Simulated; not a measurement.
An input (plane waves, PAW) for AlAs that has something wrong with it:

```yaml
crystal:
  lattice:
    - [0.0, 5.41272121, 5.41272121]
    - [5.41272121, 0.0, 5.41272121]
    - [5.41272121, 5.41272121, 0.0]
  atoms:
    - { symbol: Al, position: [0.0, 0.0, 0.0] }
    - { symbol: As, position: [0.75, 0.75, 0.75] }
basis:
  ecutwfc: 420
  ecutrho_ratio: 4
kpoints:
  mp_grid: { grid: [10, 10, 10] }
hamiltonian:
  xc: pbe
scf:
  occupations: { method: gaussian, width: 0.05 }
  max_iter: 75
output:
  forces: true
  stress: true
```

Launched as:
```sh
dft run input.yaml --threads 4 --pin off --max-ram 7168MiB --backend cpu --events-out ev --progress --plain --runs-dir out
```

What the program printed:

```
SCF iter   1: F=—  HF=-5387.575253 eV  |F-HF|=—  |Δ(HF+E_count)|=         —  Δρ=7.55e-3  dr2=1.13e0
SCF iter   2: F=—  HF=-5387.297039 eV  |F-HF|=—  |Δ(HF+E_count)|=   2.78e-1  Δρ=4.41e-3  dr2=3.30e-1
SCF iter   3: F=—  HF=-5387.316113 eV  |F-HF|=—  |Δ(HF+E_count)|=   1.91e-2  Δρ=1.39e-3  dr2=2.68e-2
SCF iter   4: F=—  HF=-5387.322236 eV  |F-HF|=—  |Δ(HF+E_count)|=   6.12e-3  Δρ=3.36e-4  dr2=8.73e-4
SCF iter   5: F=—  HF=-5387.322754 eV  |F-HF|=—  |Δ(HF+E_count)|=   5.18e-4  Δρ=2.61e-4  dr2=8.87e-4
SCF iter   6: F=—  HF=-5387.322416 eV  |F-HF|=—  |Δ(HF+E_count)|=   3.38e-4  Δρ=4.43e-5  dr2=2.48e-5
SCF iter   7: F=—  HF=-5387.322433 eV  |F-HF|=—  |Δ(HF+E_count)|=   1.69e-5  Δρ=9.27e-6  dr2=6.33e-7
SCF iter   8: F=-5387.322434 eV  HF=-5387.322434 eV  |F-HF|=1.10e-7  |Δ(HF+E_count)|=   9.15e-7  Δρ=3.80e-6  dr2=1.74e-7
```

```
SCF 1 converged in 8 iterations: F = -5387.322434 eV  dr2 = 1.74e-7
SCF converged after 8 iterations
Free energy (F): -5387.322434 eV
E sigma→0 (E₀):  -5387.312752 eV
Entropy (-TS):   -0.019364 eV (-9.682 meV/atom)
Fermi energy:    -2.649206 eV
--- Forces (eV/Å), atoms counted from 1 ---
  atom   1  Al     0.00000000     0.00000000     0.00000000
  atom   2  As     0.00000000     0.00000000     0.00000000
--- Stress (GPa, compression-positive) ---
       -1.053385       0.000000       0.000000
        0.000000      -1.053385       0.000000
        0.000000       0.000000      -1.053385
  P = ⅓ Tr σ = -1.0534 GPa (-10.534 kbar)
```

Task: What is wrong with it?

Result: A lattice typed in bohr. Against the sound input: crystal.lattice: changed (the cap on iterations is only a precaution).

The run converged all the same, so nothing but a comparison shows the fault. Its energy lies 3652 meV/atom from the sound one. Cost: 4.2 s on 4 threads of Arm Neoverse V2, with other jobs on the host, peak memory 0.62 GiB. The run before the change (PBE, 420 eV, 10×10×10 mesh) gave:

| run | P (GPa) | gap on the mesh (eV) | cell moment (μB) | largest force component (eV/Å) |
| --- | --- | --- | --- | --- |
| sound | 0.0 | 1.50 | – | 0.000 |
| spoiled | -1.1 | metal | – | 0.000 |

The chain of runs began from a cell as deposited in COD, expanded in volume.

Of that run: Semilocal functionals underestimate band gaps, commonly by a third or more.
